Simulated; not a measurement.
# GdBi (Fm-3m): reference runs

How does GdBi come out in PBE? The cell is run as given and disturbed.

Program: an electronic-structure code. These are calculated values, not measurements. Logs are shortened: lines on timing, memory, paths and dates and some standing lists are left out, and cuts for length are marked.

## Step 1: The crystal as given

The structure is cubic, space group Fm-3m (No. 225). The conventional cell has a = 6.388 Å, b = 6.388 Å, c = 6.388 Å, α = 90.00°, β = 90.00°, γ = 90.00°. Around Bi (site symmetry m-3m) lie 6 Gd at 3.19 Å. Gd (site symmetry m-3m) has 6 Bi at 3.19 Å as nearest neighbours.

The cell is a database's computed one.

## Step 2: Single point, PBE, collinear spin, ferromagnetic start

input.yaml

```yaml
crystal:
  lattice:
    - [0.0, 3.1941487437, 3.1941487437]
    - [3.1941487437, 0.0, 3.1941487437]
    - [3.1941487437, 3.1941487437, 0.0]
  atoms:
    - { symbol: Bi, position: [0.5, 0.5, 0.5] }
    - { symbol: Gd, position: [0.0, 0.0, 0.0], spin: 7.0 }
hamiltonian:
  xc: pbe
  pseudopotentials: { kind: paw }
magnetization:
  spin_polarized: true
kpoints:
  mp_grid: { grid: [7, 7, 7] }
scf:
  occupations: { method: fermi_dirac, width: 0.05 }
output:
  forces: true
  stress: true
  eigenvalues: true
  write_density: true
  write_potential: true
  elf: true
  volumetric_format: npy
```

Potentials or basis: built-in PAW.

Launch:

```
> dft run input.yaml --threads 2 --pin off --max-ram 5120MiB --backend cpu --events-out ev --progress --plain --runs-dir out
```

What it wrote:

```text
Warning: RAYON_NUM_THREADS=2 ignored (pool sized by the plan → 2); use --threads N
Engine: dft, aarch64-unknown-linux-gnu
Pseudopotentials: kind: paw
Pseudopotential: Bi, paw, valence charge 15, recommended cutoff 420 eV (normal), Bi.paw
Pseudopotential: Gd, paw, valence charge 18, recommended cutoff 420 eV (normal), Gd.paw
Functional definition: PBE
  parameter kappa = 0.804
  parameter beta = 0.06672455060314922
  exchange = pbe_x(kappa = kappa, mu = beta*pi^2/3)
  correlation = pbe_c(beta = beta)
Crystal: 2 atoms, lattice volume = 65.177 Å³
Basis set: ecut = 420 eV, 1243 PW (Γ), exchange–correlation on 64×64×64 points (8 copies of the dense FFT grid, shifted against one another)
Bands: 24, of which v1, the nominal top of the filled ones, is band 17 counted from 1 (16 counted from 0)
Symmetry: 48 space group operations
Space group: Fm-3m (ITA 225), of the structure as read, at distance tolerance 4.0e-5 Å
Magnetic group: BNS 225.116 (UNI 1618), of the structure as read, at distance tolerance 4.0e-5 Å
k-points: 20 of 343
Non-local potential: Bi, projectors of the file, l = 0: 2, l = 1: 2, l = 2: 2, l = 3: 2
Non-local potential: Gd, projectors of the file, l = 0: 3, l = 1: 2, l = 2: 2, l = 3: 3
PAW form: soft (Blöchl's): semilocal exchange-correlation on the pseudo side does not see the compensation charge
PAW one-centre angular grid: Bi, 590 points (default); XC on 64 Gauss nodes
PAW one-centre angular grid: Gd, 590 points (default); XC on 64 Gauss nodes
Initial density: superposition of atomic densities (chi_scale 0.1, normalization cell, long waves kept (reshape's long-wave potential 0.00 eV rms))
Starting moments: Σ|m| = 7 μB on 1 of 2 sites
Initial wavefunctions: pseudopotential atomic-orbital guess
Functional: x = pbe(κ = 0.804, μ = 0.2195149727645171), c = pbe(β = 0.06672455060314922)
SCF iter   1: F=—  HF=-21731.066770 eV  |F-HF|=—  |Δ(HF+E_count)|=         —  Δρ=2.71e-2 (↑2.71e-2 ↓1.81e-2)  dr2=1.97e0  dr2_m=5.78e-2  M=6.803 μB ∫|m|=6.896 μB  β_m=0.30  ethr=3.10e-3  ⟨swp⟩=5.2  Hψ=3660  notcnv=0
Mixer restart at iter 1: flushing history
preconditioner: auto → Kerker (q_TF=auto, 2.436 Å⁻¹)  [metal: Δε(μ)=0.037 eV  Ē_g=14.302 eV  σ=0.050 eV  W_gap=0.19  n_scr=14 (ndim 8)  ℏωp=25.6 eV  f_vac=0.000  D(μ)=2.51/eV (n_scr^D=14)]
spin=Collinear: Kerker preconditioning applied to the charge; magnetization (m = ρ↑ − ρ↓) channel mixes plain (no charge-response kernel on spin).
SCF iter   2: F=—  HF=-21730.669067 eV  |F-HF|=—  |Δ(HF+E_count)|=   3.98e-1  Δρ=1.62e-2 (↑1.62e-2 ↓1.37e-2)  dr2=6.96e-1  dr2_m=3.76e-2  M=6.847 μB ∫|m|=6.923 μB  β_m=0.44  ethr=3.10e-3  ⟨swp⟩=2.6  Hψ=1808  notcnv=0  defer=1
preconditioner: auto → none  [insulator: Δε(μ)=0.203 eV  Ē_g=14.494 eV  σ=0.050 eV  W_gap=0.76  n_scr=14 (ndim 8)  ℏωp=25.6 eV  f_vac=0.000  D(μ)=1.80/eV (n_scr^D=14)  ε∞_Penn≈4.1]
SCF iter   3: F=—  HF=-21730.484172 eV  |F-HF|=—  |Δ(HF+E_count)|=   1.85e-1  Δρ=7.88e-3 (↑6.00e-3 ↓7.88e-3)  dr2=2.17e-2  dr2_m=2.11e-2  M=6.885 μB ∫|m|=6.954 μB  β_m=0.51  ethr=2.11e-3  ⟨swp⟩=2.7  Hψ=2053  notcnv=0  defer=1
SCF iter   4: F=—  HF=-21730.532193 eV  |F-HF|=—  |Δ(HF+E_count)|=   4.80e-2  Δρ=6.62e-3 (↑3.45e-3 ↓6.62e-3)  dr2=9.28e-3  dr2_m=1.29e-2  M=6.911 μB ∫|m|=6.983 μB  β_m=0.64  ethr=6.57e-5  ⟨swp⟩=2.0  Hψ=1721  notcnv=0  defer=1
SCF iter   5: F=—  HF=-21730.617239 eV  |F-HF|=—  |Δ(HF+E_count)|=   8.50e-2  Δρ=2.26e-3 (↑2.26e-3 ↓2.16e-3)  dr2=1.15e-3  dr2_m=2.45e-3  M=6.960 μB ∫|m|=7.044 μB  β_m=0.77  ethr=2.81e-5  ⟨swp⟩=2.9  Hψ=2029  notcnv=0  defer=1
SCF iter   6: F=—  HF=-21730.629357 eV  |F-HF|=—  |Δ(HF+E_count)|=   1.21e-2  Δρ=9.18e-4 (↑3.37e-4 ↓9.18e-4)  dr2=5.16e-4  dr2_m=1.51e-4  M=6.984 μB ∫|m|=7.079 μB  β_m=0.83  ethr=3.48e-6  ⟨swp⟩=2.0  Hψ=1780  notcnv=0  defer=1
SCF iter   7: F=—  HF=-21730.630976 eV  |F-HF|=—  |Δ(HF+E_count)|=   1.62e-3  Δρ=1.53e-4 (↑1.14e-4 ↓1.53e-4)  dr2=8.85e-6  dr2_m=8.99e-6  M=6.987 μB ∫|m|=7.089 μB  β_m=0.88  ethr=1.56e-6  ⟨swp⟩=2.0  Hψ=1770  notcnv=0  defer=1
SCF iter   8: F=—  HF=-21730.631052 eV  |F-HF|=—  |Δ(HF+E_count)|=   7.61e-5  Δρ=1.45e-5 (↑1.35e-5 ↓1.45e-5)  dr2=1.24e-7  dr2_m=6.93e-8  M=6.987 μB ∫|m|=7.092 μB  β_m=0.94  ethr=2.68e-8  ⟨swp⟩=2.3  Hψ=1757  notcnv=0  defer=1
SCF iter   9: F=—  HF=-21730.631052 eV  |F-HF|=—  |Δ(HF+E_count)|=   1.58e-7  Δρ=6.11e-6 (↑2.97e-6 ↓6.11e-6)  dr2=5.00e-8  dr2_m=6.48e-9  M=6.987 μB ∫|m|=7.092 μB  β_m=0.94  ethr=3.75e-10  ⟨swp⟩=2.5  Hψ=1679  notcnv=0  defer=1
iter 10 met the thresholds in force, and the SCF goes on: an eigenvalue changes by 0.87 meV, over its tolerance of 0.50 meV (output.eigenvalues, Limitations)
SCF iter  10: F=-21730.631052 eV  HF=-21730.631052 eV  |F-HF|=1.81e-8  |Δ(HF+E_count)|=   3.98e-8  Δρ=4.74e-6 (↑5.55e-7 ↓4.74e-6)  dr2=1.78e-8  dr2_m=3.10e-9  M=6.987 μB ∫|m|=7.092 μB  β_m=0.97  ethr=1.51e-10  ⟨swp⟩=7.6  Hψ=6687  notcnv=0
SCF iter  11: F=-21730.631052 eV  HF=-21730.631052 eV  |F-HF|=6.55e-11  |Δ(HF+E_count)|=   2.54e-9  Δρ=2.40e-7 (↑2.40e-7 ↓2.15e-7)  dr2=1.03e-10  dr2_m=1.66e-11  M=6.987 μB ∫|m|=7.092 μB  ethr=5.39e-11  ⟨swp⟩=5.6  Hψ=5455  notcnv=0
SCF 1 converged in 11 iterations: F = -21730.631052 eV  dr2 = 1.03e-10
SCF converged after 11 iterations
an eigenvalue changed by more than its tolerance at an iteration that met the thresholds in force, so the SCF went on 1 time: the last check found none over its tolerance
Magnetization: 6.9875 μB (19.9937 up, 13.0063 down)
Absolute magnetization: 7.0935 μB (∫|ρ↑−ρ↓|, with the PAW one-centre terms)
Spin contamination: 0.0294 ħ² per cell (⟨S²⟩ above its minimum at these occupations)
Per-site moments (μB) at R_I (Å): [(-0.04536975524178842, 1.31758635677625), (6.949198938485035, 1.31758635677625)]
Free energy (F): -21730.631052 eV
Harris-Foulkes:  -21730.631052 eV  (|F-HF|=6.55e-11)
Internal energy: -21730.627273 eV  (E = F + TS)
E sigma→0 (E₀):  -21730.629163 eV
Entropy (-TS):   -0.003779 eV (-1.890 meV/atom)
Fermi energy:    11.390629 eV
--- Per-component energies (eV) ---
  E_band       = -124.925922
  E_kinetic    = 705.088304
  E_local      = -3682.423398  (includes V_loc(G=0)·N_el)
  E_nonlocal   = 849.367769
  E_hartree    = 1395.595876
  E_xc         = -383.441737
  E_vxc        = -396.094771  (∫ρ·V_xc dr)
  E_paw        = -17114.761585  (= ΣΔE_a)
  E_vpaw       = -392.055432  (= ΣTr[D̂ρ^β])
  E_aug_tail   = -0.000443  (compensation charges beyond the density's cutoff)
  E_ewald      = -3500.052059
  E_smearing   = -0.003779  (= −TS)
  E_closure    = 0.000000  (closes the sum)
  Σ components = -21730.631052   (vs F -21730.631052, Δ=0.00e0)
--- Forces (eV/Å), atoms counted from 1 ---
  atom   1  Bi     0.00000000    -0.00000000     0.00000000
  atom   2  Gd    -0.00000000     0.00000000    -0.00000000
  max |Σ_I F_I| component: 1.32e-28 eV/Å
--- Stress (GPa, compression-positive) ---
        0.444436       0.000000      -0.000000
       -0.000000       0.444436      -0.000000
       -0.000000       0.000000       0.444436
  P = ⅓ Tr σ = 0.4444 GPa (4.444 kbar)
--- Band table (eV; the first three rows and the last of 40) ---
  k-point 0 ↑: bands = ["-33.9667", "-11.3637", "-11.3637", "-11.3637", "-10.4932", "-10.4932", "-10.4403", "-10.4403", "-10.4403", "0.4109", "6.6124", "6.6210", "6.6210", "6.6210", "6.6573", "6.6573", "6.6573", "12.3646", "12.3646", "12.3646", "12.4209", "12.4209", "12.4209", "13.0579"]
  k-point 1 ↑: bands = ["-33.9662", "-11.3901", "-11.3901", "-11.3846", "-10.4649", "-10.4649", "-10.4376", "-10.4376", "-10.4366", "0.5785", "6.6155", "6.6199", "6.6292", "6.6292", "6.6531", "6.6531", "6.6576", "10.4686", "11.2221", "11.2221", "12.6656", "12.6656", "12.7146", "14.4689"]
  k-point 2 ↑: bands = ["-33.9650", "-11.4442", "-11.4442", "-11.4308", "-10.4363", "-10.4363", "-10.4286", "-10.4016", "-10.4016", "0.9983", "6.6217", "6.6271", "6.6425", "6.6425", "6.6517", "6.6517", "6.6582", "8.6415", "10.2256", "10.2256", "13.0051", "13.2143", "13.2143", "16.2945"]
  k-point 19 ↓: bands = ["-30.9012", "-10.5601", "-10.5079", "-10.4504", "-10.4469", "-10.4367", "-9.1983", "-9.1863", "-9.0894", "1.3669", "8.9652", "9.3220", "9.8798", "11.7494", "11.7645", "11.7914", "11.8002", "11.8238", "11.8274", "11.9052", "13.7075", "14.6229", "15.1548", "15.6147"]
```

It took 4.6 s on 2 threads of Arm Neoverse V1, shared host; peak memory 0.41 GiB.

Results:

```
Free energy            : -21730.6311 eV
Pressure               : 0.4 GPa
Band gap on the k mesh : none (metal or under the smearing width)
Net moment             : 6.99 μB per cell
Absolute moment        : 7.09 μB per cell
Site moments           : Bi -0.05; Gd +6.95 μB
```

Caveat: spin-orbit coupling is left out, which moves the levels of the heavy elements; without U or exact exchange the f levels are misplaced, which can shift volumes.

## Step 3: Single point, PBE, collinear spin, ferromagnetic start (atoms moved at random, drawn with an rms of 0.05 Å)

Changes to input.yaml since step 2:

```diff
@@ -6,4 +6,4 @@
   atoms:
-    - { symbol: Bi, position: [0.5, 0.5, 0.5] }
-    - { symbol: Gd, position: [0.0, 0.0, 0.0], spin: 7.0 }
+    - { symbol: Bi, position: [0.507932, 0.491511, 0.504748] }
+    - { symbol: Gd, position: [0.001792, 0.007923, -0.014158], spin: 7.0 }
 hamiltonian:
@@ -21,5 +21 @@
   eigenvalues: true
-  write_density: true
-  write_potential: true
-  elf: true
-  volumetric_format: npy
```

Potentials or basis: built-in PAW.

Launch:

```
> dft run input.yaml --threads 2 --pin off --max-ram 5120MiB --backend cpu --events-out ev --progress --plain --runs-dir out
```

What it wrote:

```text
Warning: RAYON_NUM_THREADS=2 ignored (pool sized by the plan → 2); use --threads N
[... 9 set-up lines as earlier in the session ...]
Crystal: 2 atoms, lattice volume = 65.177 Å³
Basis set: ecut = 420 eV, 1243 PW (Γ), exchange–correlation on 64×64×64 points (8 copies of the dense FFT grid, shifted against one another)
[... 55 lines left out ...]
  Σ components = -21730.615437   (vs F -21730.615437, Δ=0.00e0)
--- Forces (eV/Å), atoms counted from 1 ---
  atom   1  Bi    -0.03240194    -0.33224302     0.13393148
  atom   2  Gd     0.03240127     0.33223669    -0.13392903
  max |Σ_I F_I| component: 6.34e-6 eV/Å
--- Stress (GPa, compression-positive) ---
        0.423473      -0.015086       0.006089
       -0.015086       0.814108       0.062256
        0.006089       0.062256       0.485509
  P = ⅓ Tr σ = 0.5744 GPa (5.744 kbar)
--- Band table (eV; the first three rows and the last of 344) ---
  k-point 0 ↑: bands = ["-33.9669", "-11.3725", "-11.3659", "-11.3648", "-10.4927", "-10.4880", "-10.4408", "-10.4405", "-10.4404", "0.4097", "6.6124", "6.6204", "6.6205", "6.6213", "6.6570", "6.6572", "6.6576", "12.1418", "12.1553", "12.2998", "12.3663", "12.6191", "12.6454", "13.0798"]
  k-point 1 ↑: bands = ["-33.9664", "-11.3992", "-11.3920", "-11.3845", "-10.4654", "-10.4610", "-10.4384", "-10.4374", "-10.4355", "0.5769", "6.6155", "6.6197", "6.6286", "6.6292", "6.6528", "6.6530", "6.6578", "10.4470", "11.2041", "11.2178", "12.6542", "12.6724", "12.7254", "14.4855"]
  k-point 2 ↑: bands = ["-33.9652", "-11.4517", "-11.4454", "-11.4308", "-10.4380", "-10.4368", "-10.4295", "-10.4007", "-10.3980", "0.9958", "6.6214", "6.6270", "6.6419", "6.6424", "6.6513", "6.6517", "6.6584", "8.6378", "10.2206", "10.2251", "13.0045", "13.2102", "13.2155", "16.3022"]
  k-point 171 ↓: bands = ["-30.9022", "-10.5890", "-10.5689", "-10.4579", "-10.4441", "-10.4422", "-9.2454", "-9.0678", "-9.0304", "1.4734", "7.8008", "9.7475", "9.9410", "11.7379", "11.7731", "11.7814", "11.8212", "11.8247", "11.8344", "11.8691", "14.3623", "14.6739", "14.7252", "15.8482"]
```

It took 41 s on 2 threads of Arm Neoverse V1, shared host; peak memory 0.77 GiB.

Results:

```
Free energy            : -21730.6154 eV
Pressure               : 0.6 GPa
Largest force          : 0.360 eV/Å
Band gap on the k mesh : none (metal or under the smearing width)
Net moment             : 6.99 μB per cell
Absolute moment        : 7.09 μB per cell
Site moments           : Bi -0.04; Gd +6.94 μB
```

Forces on the atoms (eV/Å):
```
Bi  -0.032 -0.332  0.134
Gd   0.032  0.332 -0.134
```

Levels at points of the mesh, in eV from the Fermi level:
Spin up:
```
           k point  band 18  band 19  band 20  band 21  band 22  band 23
(0.00, 0.00, 0.00)     0.75     0.76     0.91     0.97     1.22     1.25
```
Spin down:
| k point | band 11 | band 12 | band 13 | band 14 | band 15 | band 16 |
| --- | --- | --- | --- | --- | --- | --- |
| (0.00, 0.00, 0.00) | -0.19 | -0.19 | -0.18 | 0.33 | 0.46 | 0.46 |

Caveat: spin-orbit coupling is left out, which moves the levels of the heavy elements; without U or exact exchange the f levels are misplaced, which can shift volumes. The state reached can hang on the start; a lower one may exist.
